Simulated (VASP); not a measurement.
# CuI (Cmcm) in VASP: settings compared, part 2 of 2

VASP 6.6.1.

### 3 Dielectric tensor, PBEsol+D3

Input file INCAR:

```
PREC     = Accurate       # precision mode
ENCUT    = 520            # plane-wave cutoff, eV
EDIFF    = 1E-8           # SCF threshold, eV
ISMEAR   = 0              # smearing method
SIGMA    = 0.01           # smearing width, eV
LREAL    = F              # projectors in reciprocal space
LASPH    = T              # aspherical terms in the spheres
NELM     = 60             # most SCF steps
ALGO     = Normal         # electronic algorithm
ISIF     = 2              # what is computed and relaxed
LWAVE    = F              # write WAVECAR
LCHARG   = F              # write CHGCAR
GGA      = PS             # functional
IVDW     = 11             # dispersion correction
LEPSILON = T              # dielectric tensor by DFPT
```

Input file KPOINTS:

```
regular mesh
0
Gamma
  5 5 6
```

Input file POSCAR:

```
CuI
1.0
    3.7331675900     -3.7110863700      0.0000000000
    3.7331675900      3.7110863700      0.0000000000
    0.0000000000      0.0000000000      4.3069976700
I Cu
2 2
Cartesian
    3.7331675900      2.0043034181      1.0767494175
    3.7331675900     -2.0043034181      3.2302482525
    3.7331675900     -0.5905167471      1.0767494175
    3.7331675900      0.5905167471      3.2302482525
```

Potentials or basis: VASP PAW PBE potentials, release 64 (I, Cu).

Run with:

```bash
$ cat potpaw_PBE.64/I/POTCAR potpaw_PBE.64/Cu/POTCAR > POTCAR
$ mpirun -np 1 vasp_std > vasp.out
```

OUTCAR:

```text
PREC = Accurate
   ENCUT = 520
   EDIFF = 1E-8
   ISMEAR = 0
   LREAL = F
   LASPH = T
   NELM = 60
   ISIF = 2
   GGA = PS
   IVDW = 11
   LEPSILON = T
 IVDW          = 11

 ion  position               nearest neighbor table
   1  0.230  0.770  0.250-   4 2.58   4 2.58   3 2.59
   2  0.770  0.230  0.750-   3 2.58   3 2.58   4 2.59
   3  0.580  0.420  0.250-   4 2.46   4 2.46   2 2.58   2 2.58   1 2.59
   4  0.420  0.580  0.750-   3 2.46   3 2.46   1 2.58   1 2.58   2 2.59

  LATTYP: Found a base centered orthorhombic cell.
 ALAT       =     7.4221727400
 B/A-ratio  =     1.0059500690
 C/A-ratio  =     0.5802879859

  Lattice vectors:

 A1 = (  -3.7331675900,  -3.7110863700,   0.0000000000)
[... 876 lines left out ...]
 ------------------------------------------------------
           3.857856     0.000000     0.000000
           0.000000     5.710653     0.000000
           0.000000     0.000000     7.349604
 ------------------------------------------------------

 PIEZOELECTRIC TENSOR (including local field effects)  for field in x, y, z        (e  Angst)
          XX          YY          ZZ          XY          YZ          ZX
  --------------------------------------------------------------------------------
  x     0.00000     0.00000     0.00000     0.00000     0.00000     0.00000
  y     0.00000     0.00000     0.00000     0.00000     0.00000     0.00000
  z     0.00000     0.00000     0.00000     0.00000     0.00000     0.00000

 PIEZOELECTRIC TENSOR (including local field effects)  for field in x, y, z        (C/m^2)
          XX          YY          ZZ          XY          YZ          ZX
  --------------------------------------------------------------------------------
  x     0.00000     0.00000     0.00000     0.00000     0.00000     0.00000
  y     0.00000     0.00000     0.00000     0.00000     0.00000     0.00000
  z     0.00000     0.00000     0.00000     0.00000     0.00000     0.00000

 BORN EFFECTIVE CHARGES (including local field effects) (in |e|, cummulative output)
 ---------------------------------------------------------------------------------
 ion    1
    1    -0.40425     0.00000     0.00000
    2     0.00000    -0.94509     0.00000
    3     0.00000     0.00000    -1.35996
 ion    2
    1    -0.40425     0.00000     0.00000
    2     0.00000    -0.94509     0.00000
    3     0.00000     0.00000    -1.35996
 ion    3
    1     0.40425     0.00000     0.00000
    2     0.00000     0.94509     0.00000
    3     0.00000     0.00000     1.35996
 ion    4
    1     0.40425     0.00000     0.00000
    2     0.00000     0.94509     0.00000
    3     0.00000     0.00000     1.35996
```

Wall time 6.9 min (1 thread of Intel Xeon 6975P-C (Granite Rapids), shared host); peak memory 0.44 GiB.

Results:

```yaml
Band_gap_on_the_k_mesh: 0.94 eV, direct
Electronic_dielectric_tensor_diagonal: 3.86, 5.71, 7.35
Born_charges_mean_of_the_diagonal: I -0.90; Cu +0.90 e
Dispersion_energy_per_atom: -0.184 eV
```

Levels at points of the mesh, in eV from the valence-band top:
```tsv
k point	band 14	band 15	band 16	band 17	band 18	band 19	band 20	band 21	band 22
(0.00, 0.00, 0.00)	-1.86	-1.81	-1.49	-0.93	0.00	0.94	1.66	2.38	4.56
(0.00, 0.00, 0.50)	-1.95	-1.83	-1.83	-1.60	-1.60	3.64	3.64	3.74	3.74
```

Electronic dielectric tensor:
```
3.86 0.00 0.00
0.00 5.71 0.00
0.00 0.00 7.35
```

Born effective charge tensors (e):
atom 1, I
```
-0.40  0.00  0.00
 0.00 -0.95  0.00
 0.00  0.00 -1.36
```
atom 2, I
```
-0.40  0.00  0.00
 0.00 -0.95  0.00
 0.00  0.00 -1.36
```
atom 3, Cu
```
0.40 0.00 0.00
0.00 0.95 0.00
0.00 0.00 1.36
```
atom 4, Cu
```
0.40 0.00 0.00
0.00 0.95 0.00
0.00 0.00 1.36
```

Caveat: the PAW data sets were made with another functional, which shifts forces and pressure a little; spin-orbit coupling is left out, which moves the levels of the heavy elements; an odd mesh through Γ misses points on the zone boundary, where band edges often lie.

### 4 Electric field gradients, TPSS+D3(BJ) (atoms moved at random, drawn with an rms of 0.15 Å)

Input file INCAR:

```
SYSTEM = CuI
PREC = Accurate ; ENCUT = 520
EDIFF = 1E-8 ; ISMEAR = -1
SIGMA = 0.1 ; LREAL = .False.
LASPH = .True. ; NELM = 80
ALGO = Normal ; ISIF = 2
LWAVE = .False. ; LCHARG = .False.
METAGGA = TPSS ; LMIXTAU = .True.
IVDW = 12 ; LEFG = .True.
```

Input file KPOINTS:

```
Automatic mesh
0
Gamma
  2 2 3
  0 0 0
```

Input file POSCAR:

```
CuI
5.2639
    0.709201844640     -0.705007004312      0.000000000000
    0.709201844640      0.705007004312      0.000000000000
    0.000000000000      0.000000000000      0.818214189099
I Cu
2 2
Direct
    0.2613280000      0.7430580000      0.2401170000
    0.7595540000      0.2199950000      0.7562240000
    0.5598370000      0.4356430000      0.2791390000
    0.4379850000      0.5578650000      0.7296180000
```

Potentials or basis: VASP PAW PBE potentials, release 64 (I, Cu).

Run with:

```bash
$ cat potpaw_PBE.64/I/POTCAR potpaw_PBE.64/Cu/POTCAR > POTCAR
$ mpirun -np 1 vasp_std > vasp.out
```

OUTCAR:

```text
SYSTEM = CuI
   PREC = Accurate
   ENCUT = 520
   EDIFF = 1E-8
   ISMEAR = -1
   LREAL = .False.
   LASPH = .True.
   NELM = 80
   ISIF = 2
   METAGGA = TPSS
   IVDW = 12
 IVDW          = 12

 ion  position               nearest neighbor table
   1  0.261  0.743  0.240-   3 2.26   4 2.50   4 2.58
   2  0.760  0.220  0.756-   4 2.45   3 2.57   3 2.73
   3  0.560  0.436  0.279-   4 2.14   1 2.26   4 2.53   2 2.57   2 2.73
   4  0.438  0.558  0.730-   3 2.14   2 2.45   1 2.50   3 2.53   1 2.58

  LATTYP: Found a base centered orthorhombic cell.
 ALAT       =     7.4221727400
 B/A-ratio  =     1.0059500690
 C/A-ratio  =     0.5802879859

  Lattice vectors:

 A1 = (  -3.7331675900,  -3.7110863700,   0.0000000000)
 A2 = (   3.7331675900,  -3.7110863700,   0.0000000000)
 A3 = (   0.0000000000,   0.0000000000,   4.3069976700)

Analysis of symmetry for initial positions (statically):
=====================================================================
 Subroutine PRICEL returns:
 Original cell was already a primitive cell.

 Routine SETGRP: Setting up the symmetry group for a
 base centered orthorhombic supercell.

 Subroutine GETGRP returns: Found  1 space group operations
 (whereof  1 operations were pure point group operations)
 out of a pool of  8 trial point group operations.

The static configuration has the point symmetry C_1 .

Analysis of symmetry for dynamics (positions and initial velocities):
=====================================================================
 Subroutine PRICEL returns:
 Original cell was already a primitive cell.

 Routine SETGRP: Setting up the symmetry group for a
 base centered orthorhombic supercell.

 Subroutine GETGRP returns: Found  1 space group operations
 (whereof  1 operations were pure point group operations)
 out of a pool of  8 trial point group operations.

The dynamic configuration has the point symmetry C_1 .

 Subroutine INISYM returns: Found  1 space group operations
 (whereof  1 operations are pure point group operations),
 and found     1 'primitive' translations

----------------------------------------------------------------------------------------

                                     Primitive cell

  volume of cell :     119.3392

  direct lattice vectors                    reciprocal lattice vectors
     3.733167590 -3.711086370  0.000000000     0.133934518 -0.134731437  0.000000000
     3.733167590  3.711086370  0.000000000     0.133934518  0.134731437  0.000000000
     0.000000000  0.000000000  4.306997670     0.000000000  0.000000000  0.232180297

  length of vectors
     5.263905613  5.263905613  4.306997670     0.189976354  0.189976354  0.232180297

  position of ions in fractional coordinates (direct lattice)
     0.261328000  0.743058000  0.240117000
     0.759554000  0.219995000  0.756224000
     0.559837000  0.435643000  0.279139000
     0.437985000  0.557865000  0.729618000

  ion indices of the primitive-cell ions
   primitive index   ion index
                 1           1
                 2           2
                 3           3
                 4           4

[... 72 lines left out ...]
   IMIX   =      4    mixing-type and parameters
     AMIX     =   0.40;   BMIX     =  1.00
     AMIX_MAG =   1.60;   BMIX_MAG =  1.00
  volume/ion in A,a.u.               =      29.83       201.34
  Fermi-wavevector in a.u.,A,eV,Ry     =   1.097947  2.074818 16.401647  1.205487
  Thomas-Fermi vector in A             =   2.234316
   LORBIT       =      0    0 simple, 1 ext, 2 COOP (PROOUT), +10 PAW based schemes
   METAGGA = TPSS    functional components
   LHFCALC =     F    Hartree Fock is set to
   AEXX    =    0.0000 exact exchange contribution
   IVDW    =    12    specifies the selected vdW correction
   LEPSILON=     F    determine dielectric tensor
   LRPA    =     F    only Hartree local field effects (RPA)
 non-spin polarized calculation
  energy-cutoff  :      520.00
  volume of cell :      119.34
 maximum number of plane-waves:      3228
 NGX is ok and might be reduce to    40
   NGX = 19   NGY = 19   NGZ = 17

 number of electron      36.0000007 magnetization

 Free energy of the ion-electron system (eV)
  ---------------------------------------------------
  ext. energy  EPLUGINS =         0.00000000
  ---------------------------------------------------
  free energy    TOTEN  =       -41.50386131 eV

  energy without entropy =      -41.50380981  energy(sigma->0) =      -41.50383556

 E-fermi :   4.5943     XC(G=0):  -8.6706

 val. band max:        3.6903337268   @ k =   0.0000   0.0000   0.0000
 cond. band min:       5.5019816373   @ k =   0.0000   0.0000   0.0000
 fundamental gap:      1.8116479105
 Fermi energy:         4.5943196989

 k-point     1 :       0.0000    0.0000    0.0000
  band No.  band energies     occupation
      1     -10.4141      2.00000
      2      -9.4904      2.00000
      3      -2.0042      2.00000
      4      -1.0388      2.00000
      5      -0.6433      2.00000
      6      -0.5428      2.00000
[... 189 lines left out ...]
     21       8.5220      0.00000
     22       9.0298      0.00000

------------------------ aborting loop because EDIFF is reached ----------------------------------------

 Edisp (eV)   -1.81253

 E8    (eV) :    -1.1646

  FORCE on cell =-STRESS in cart. coord.  units (eV):
  Direction    XX          YY          ZZ          XY          YZ          ZX
  --------------------------------------------------------------------------------------
  -------------------------------------------------------------------------------------
  Total      -1.61327     7.99282     3.37972     0.16205     0.29932    -0.04335
  in kB     -21.65884   107.30690    45.37415     2.17564     4.01848    -0.58200
  external pressure =       43.67 kB  Pullay stress =        0.00 kB

 VOLUME and BASIS-vectors are now :
 -----------------------------------------------------------------------------
  energy-cutoff  :      520.00
  volume of cell :      119.34
      direct lattice vectors                 reciprocal lattice vectors
     3.733167590 -3.711086370  0.000000000     0.133934518 -0.134731437  0.000000000
     3.733167590  3.711086370  0.000000000     0.133934518  0.134731437  0.000000000
     0.000000000  0.000000000  4.306997670     0.000000000  0.000000000  0.232180297

 POSITION                                       TOTAL-FORCE (eV/Angst)
 -----------------------------------------------------------------------------------
      3.74954      1.78774      1.03418         0.013084      3.291347     -0.563766
      3.65682     -2.00235      3.25706         0.027043     -1.004447      0.287759
      3.71629     -0.46089      1.20225        -0.050308     -3.346744     -1.991569
      3.71767      0.44489      3.14246         0.010181      1.059843      2.267576
 -----------------------------------------------------------------------------------
    total drift:                                0.002595      0.000895      0.001471

  FREE ENERGIE OF THE ION-ELECTRON SYSTEM (eV)
  ---------------------------------------------------
  free  energy   TOTEN  =       -43.3163875264 eV

  energy  without entropy=      -43.3163360272  energy(sigma->0) =      -43.31636178

 Electric field gradients (V/A^2)
---------------------------------------------------------------------
 ion       V_xx      V_yy      V_zz      V_xy      V_xz      V_yz
---------------------------------------------------------------------
   1    -327.965   194.623   133.342     8.638    -0.042   -26.370
   2    -339.547   278.697    60.850    24.199    -1.569   -46.692
   3      72.581   -41.796   -30.785    -2.415     0.438     1.372
   4      72.702   -20.183   -52.520    -2.500     0.102    -7.107
---------------------------------------------------------------------

 Electric field gradients after diagonalization (V/A^2)
 (convention: |V_zz| > |V_xx| > |V_yy|)
----------------------------------------------------------------------
 ion       V_xx      V_yy      V_zz     asymmetry (V_yy - V_xx)/ V_zz
----------------------------------------------------------------------
   1     204.532   123.576  -328.108       0.247
   2     289.201    51.292  -340.493       0.699
   3     -42.017   -30.617    72.634       0.157
   4     -54.014   -18.756    72.770       0.485
----------------------------------------------------------------------

           NMR quadrupolar parameters

 Cq : quadrupolar parameter    Cq=e*Q*V_zz/h
 eta: asymmetry parameters     (V_yy - V_xx)/ V_zz
 Q  : nuclear electric quadrupole moment in mb (millibarn)
----------------------------------------------------------------------
 ion       Cq(MHz)       eta       Q (mb)
----------------------------------------------------------------------
   1      -0.793       0.247       1.000
   2      -0.823       0.699       1.000
   3       0.176       0.157       1.000
   4       0.176       0.485       1.000
----------------------------------------------------------------------
```

stdout:

```text
POSCAR found type information on POSCAR I Cu
 POSCAR found :  2 types and       4 ions
 scaLAPACK will be used
 -----------------------------------------------------------------------------
|                                                                             |
|                                                                             |
|     You enforced a specific xc type in the INCAR file but a different       |
|     I HOPE YOU KNOW WHAT YOU ARE DOING!                                     |
|                                                                             |
 -----------------------------------------------------------------------------

 LDA part: xc-table for (None), standard interpolation
 POSCAR, INCAR and KPOINTS ok, starting setup
 FFT: planning ... GRIDC
 FFT: planning ... GRID_SOFT
 FFT: planning ... GRID
 WAVECAR not read
 entering main loop
ion   1
     0.0000584    -0.0093985    -0.0548218    -0.5281420    -0.0038194     0.3267255
     0.0000804    -0.0093985    -0.0548218    -0.5281420    -0.0038194     0.3267255
     0.0001108    -0.0093985    -0.0548218    -0.5281420    -0.0038194     0.3267255
     0.0001525    -0.0093985    -0.0548218    -0.5281420    -0.0038194     0.3267254
[... 34 lines left out ...]
     0.0000464     2.3822503     7.1207356    43.9077010    -0.1017270   -44.7097333
     0.0000639     2.3821843     7.1206411    43.9064462    -0.1017226   -44.7082639
     0.0000880     2.3820753     7.1204880    43.9043725    -0.1017154   -44.7058328
     0.0001211     2.3818959     7.1202411    43.9009624    -0.1017034   -44.7018309
```

Wall time 65 s (1 thread of Intel Xeon 6975P-C (Granite Rapids), shared host); peak memory 0.24 GiB.

These settings aren't checked as converged (typed here: k = 2 × 2 × 3): the numbers below hold their error.

What came out:

```yaml
Free_energy: -43.3164 eV
Pressure: 4.4 GPa
Largest_force: 3.895 eV/Å
Band_gap_on_the_k_mesh: 1.81 eV, direct
Dispersion_energy_per_atom: -0.453 eV
```

Caveat: the k mesh is coarse (spacing up to 0.60 Å⁻¹), so the values aren't converged; the PAW data sets were made with another functional, which shifts forces and pressure a little; spin-orbit coupling is left out, which moves the levels of the heavy elements.
